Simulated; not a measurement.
## PbI2: what changed settings do

The reference input for the program (plane-wave DFT with PAW):

```yaml
crystal:
  lattice:
    - [2.2785004839, 1.3154928677, 6.979]
    - [-2.2785004839, 1.3154928677, 6.979]
    - [0.0, -2.6309857354, 6.979]
  atoms:
    - { symbol: Pb, position: [0.0, 0.0, 0.0] }
    - { symbol: I, position: [0.245, 0.245, 0.245] }
    - { symbol: I, position: [0.755, 0.755, 0.755] }
basis:
  ecutwfc: 420
kpoints:
  mp_grid: { grid: [6, 6, 6] }
hamiltonian:
  xc: pbe
scf:
  occupations: { method: gaussian, width: 0.1 }
output:
  forces: true
  stress: true
  eigenvalues: true
```

Command:

```bash
dft run input.yaml --threads 1 --pin off --max-ram 1331MiB --backend cpu --events-out ev --progress --plain --runs-dir out
```

The run converges in 6 SCF iterations on 32 irreducible k-points: pressure 1.83 GPa, largest force 0.150 eV/Å, gap on the sampled k-points 2.21 eV.

These settings were drawn at random to show what each does; none of the numbers is a converged property of the crystal. Each trial's input is given as a difference from the reference's; energies are extrapolated to zero smearing where there is one, and pressure is positive in compression.

Trial 1 (volume scaled):

```diff
 crystal:
   lattice:
-    - [2.2785004839, 1.3154928677, 6.979]
-    - [-2.2785004839, 1.3154928677, 6.979]
-    - [0.0, -2.6309857354, 6.979]
+    - [2.3304710789, 1.3454981047, 7.1381848608]
+    - [-2.3304710789, 1.3454981047, 7.1381848608]
+    - [0.0, -2.6909962094, 7.1381848608]
 kpoints:
-  mp_grid: { grid: [6, 6, 6] }
+  mp_grid: { grid: [3, 3, 3], shift: [0.5, 0.5, 0] }
 scf:
+  lower_state_search: "off"
+  max_iter: 100
```

What happens?

The run converges in 6 SCF iterations on 10 irreducible k-points: energy 16.3 meV per atom below the reference, pressure 0.01 GPa, largest force 0.157 eV/Å, gap on the sampled k-points 2.77 eV. It warns that the mesh lowers the symmetry.

Trial 2:

```diff
 hamiltonian:
-  xc: pbe
+  xc: pbesol
```

How does this run end?

The run converges in 6 SCF iterations on 32 irreducible k-points: pressure 0.06 GPa, largest force 0.013 eV/Å, gap on the sampled k-points 2.11 eV.

Wall time of the runs with 3 atoms in the input: PBE single point (2 runs), 5.4 to 15 s each; PBEsol single point, 12 s. They ran on one thread (processor not recorded). The times give a sense of scale, and aren't a controlled comparison. The program was a development build.
